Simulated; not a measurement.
Runs of the program on Cd2TeSe. It takes space group P-4m2 (No. 115, tetragonal). The conventional cell has a = 4.500 Å, b = 4.500 Å, c = 6.326 Å, α = 90.00°, β = 90.00°, γ = 90.00°. Te (site symmetry -4m2) has 4 Cd at 2.82 Å as nearest neighbours. Cd (site symmetry 2mm) is surrounded by 2 Se at 2.69 Å and 2 Te at 2.82 Å. Around Se (site symmetry -4m2) lie 4 Cd at 2.69 Å. The cell comes from a database or a generator and needn't be the stable form of this composition.

```csv
level,gap on the mesh (eV),pressure (GPa),largest force (eV/Å)
PBE,(b),(a),0.01
LDA,0.20,(c),0.03
PBEsol,0.34,-1.3,0.02
r2SCAN,0.93,-0.1,0.01
```

Alike in all rows: task band structure; potentials or basis all-electron LAPW, scalar-relativistic; no spin polarisation; cell as given; k mesh 6 × 6 × 4; cutoff (eV) 239; smearing fermi-dirac 0.05 eV; basis error allowed 0.002 eV/atom.

Estimate the missing entries.

(a) 1.1; (b) 0.46; (c) -3.0.

Caveats: spin-orbit coupling is left out, which moves the levels of the heavy elements.

A k mesh can miss the band edges, and the runs leave out spin-orbit coupling on Cd, Se, Te.

Wall times with 4 atoms in the input: LDA band structure, 72 s; PBE band structure, 73 s; PBEsol band structure, 73 s; r2SCAN band structure, 75 s. They ran on 2 threads of Arm Neoverse V1. This isn't a like-for-like benchmark. The hosts were shared with other jobs. The program was a development build.
